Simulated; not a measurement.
**WN₂: a line through a two-coordinate scan**

The task here is to estimate one member of a computed series from the others.

Computed with an electronic-structure code (DFT PBE+D3(BJ), scalar-relativistic, plane waves, PAW, unless a step's input says otherwise).

17 further runs of the same task are left out: 17 set aside as unsound or not needed.

**Starting point**

It takes space group R-3m (No. 166, trigonal). The conventional cell has a = 3.006 Å, b = 3.006 Å, c = 14.223 Å, α = 90.00°, β = 90.00°, γ = 120.00°. Around W (site symmetry -3m) lie 6 N at 2.02 Å. N (site symmetry 3m) is surrounded by 3 W at 2.02 Å.

As a file:

```
W N
1.0
     1.50294    0.86772    4.74100
    -1.50294    0.86772    4.74100
     0.00000   -1.73545    4.74100
W N
1 2
Direct
  0.00000 0.00000 0.00000
  0.26017 0.26017 0.26017
  0.73983 0.73983 0.73983
```

This cell was relaxed beforehand with the same method: volume 12.37 Å³/atom, gap on the mesh 0.11 eV.

**Plan of the line**

The energy is mapped over two homogeneous strains (x along [1 0 0], y along [1 2 0], z along [0 0 1] of the conventional cell).

- strain +e along x and -e along y: 7 values from −7.00 to 7.00 %
- strain +e along z and -e/2 along x and y: 7 values from −4.00 to 4.00 %

Nothing else is relaxed (fractional coordinates fixed). Energies count from the relaxed crystal. Points are written as (first, second).

Set-up of the first run:

The input, input.yaml:

```yaml
crystal:
  lattice:
    - [1.3977354947, 0.9284642705, 4.740995577]
    - [-1.3977354947, 0.9284642705, 4.740995577]
    - [0.0, -1.8569285411, 4.740995577]
  atoms:
    - { symbol: W, position: [0.0, 0.0, 0.0] }
    - { symbol: "N", position: [0.2601709839, 0.2601709839, 0.2601709839] }
    - { symbol: "N", position: [0.7398290161, 0.7398290161, 0.7398290161] }
basis:
  ecutwfc: 520.0
kpoints:
  mp_grid: { grid: [15, 15, 15] }
hamiltonian:
  xc: pbe
  dispersion: d3bj
scf:
  occupations: { method: gaussian, width: 0.03 }
output:
  forces: true
  stress: true
  eigenvalues: true
```

Started as:

```console
dft run input.yaml --threads 1 --pin off --max-ram 2048MiB --backend cpu --events-out ev --progress --plain --runs-dir out
```

Steps of the session up to this table: The run at (−7.00 %, 0.00 %); Grid point (−4.67 %, 0.00 %); The run at (2.33 %, 0.00 %); The run at (4.67 %, 0.00 %); Point (7.00 %, 0.00 %).

One table of the session follows, with a row left open; its other results are not shown here.

```
strain +e along x and -e along y (%)  energy (meV/atom)  slope (meV/atom per %)  pressure (GPa)  band gap on the k-mesh (eV)  largest force on an atom (eV/Å)
                               −7.00                164                     −47             6.2                        0.031                             0.65
                               −4.67                  ?                       ?               ?                            ?                                ?
                               −2.33                 18                     −16             0.7                        0.000                             0.26
                                0.00                  0                       0             0.0                        0.113                             0.00
                                2.33                 19                      16             0.7                        0.000                             0.33
                                4.67                 75                      32             2.9                        0.000                             0.77
                                7.00                169                      49             6.4                        0.000                             1.35
```

Q: Estimate the row for strain +e along x and -e along y (%) = −4.67 from the others.

Worked estimate for «energy (meV/atom)». A straight line through the neighbours (−7.00, 164) and (−2.33, 18) gives 164 + (18 − 164) × (−4.67 − −7.00) / (−2.33 − −7.00) = 91; a parabola fitted to 3 rows on both sides gives 73.

**Answer.** energy (meV/atom): 73; slope (meV/atom per %): −31; pressure (GPa): 2.8; band gap on the k-mesh (eV): 0.000; largest force on an atom (eV/Å): 0.46. In «energy (meV/atom)» the line misses by +18 and the parabola by +0.

Energies count from the relaxed crystal. Rows without a step come from runs not printed here or follow by symmetry. Slopes come from the forces (and the stress, where the cell changes), not from differences of energies.

Caveats from the session: This is one cut through a surface in two coordinates; it holds the lowest point sampled, which need not be a minimum. Spin-orbit coupling is left out, which matters for the bands of W.

Timing: 7 timed runs behind this (inputs of 3 atoms) needed 11 s to 9.4 min of wall time each (median 13 s), on one thread of AMD EPYC 9R45 (Zen 5). Among them: PBE+D3(BJ) single point (5 runs), 11 to 15 s each; PBE+D3(BJ) cell relaxation, 16 s. Each time covers all that its run computed. The hosts were shared with other jobs. The program was a development build.
